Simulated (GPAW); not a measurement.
Crystal: Os.

```xyz
2
Lattice="2.7341 0.0000 0.0000 -1.3671 2.3678 0.0000 0.0000 0.0000 4.3197" Properties=species:S:1:pos:R:3 pbc="T T T"
Os    1.3671    0.7893    3.2398
Os    0.0000    1.5785    1.0799
```

| Item | Value |
| --- | --- |
| Program | GPAW 26.7.0 |
| Task | relaxation of cell and atoms |
| Functional | PW91 |
| Potentials or basis | PAW data sets generated in the run's folder for this functional |
| Cutoff | 600 eV |
| Basis | pw |
| k mesh | 8 × 8 × 5 |
| Occupations | fermi-dirac, width 0.05 eV |
| Spin | no spin polarisation |

At the start: pressure 6.5 GPa; volume 13.98 Å³/atom.

Q: How do energy, volume and symmetry change on relaxing?

A: Over 3 steps the energy falls by 4.5 meV/atom and the volume is 14.20 Å³/atom (+1.6 %); space group P6_3/mmc (No. 194, to 0.05 Å).

The path:
```
step  energy change (eV)  largest force (eV/Å)  pressure (GPa)  volume (Å³)
   1              0.0000                0.0000            6.50        27.96
   2             -0.0085                0.0000            1.44        28.31
   3             -0.0090                0.0001            0.03        28.41
```

Final structure:
```
CELL_PARAMETERS angstrom
2.74854 0.00000 0.00000
-1.37427 2.38030 0.00000
0.00000 0.00000 4.34191
ATOMIC_POSITIONS crystal
Os 0.66667 0.33333 0.75000
Os 0.33333 0.66667 0.25000
```

Caveat: the real-space grid changes only in steps as the cell moves.

Timing: the PW91 cell relaxation behind this (2 atoms in its input) took 40 s of wall time on one thread of Arm Neoverse V2. The host was shared with other jobs, which can slow a run.
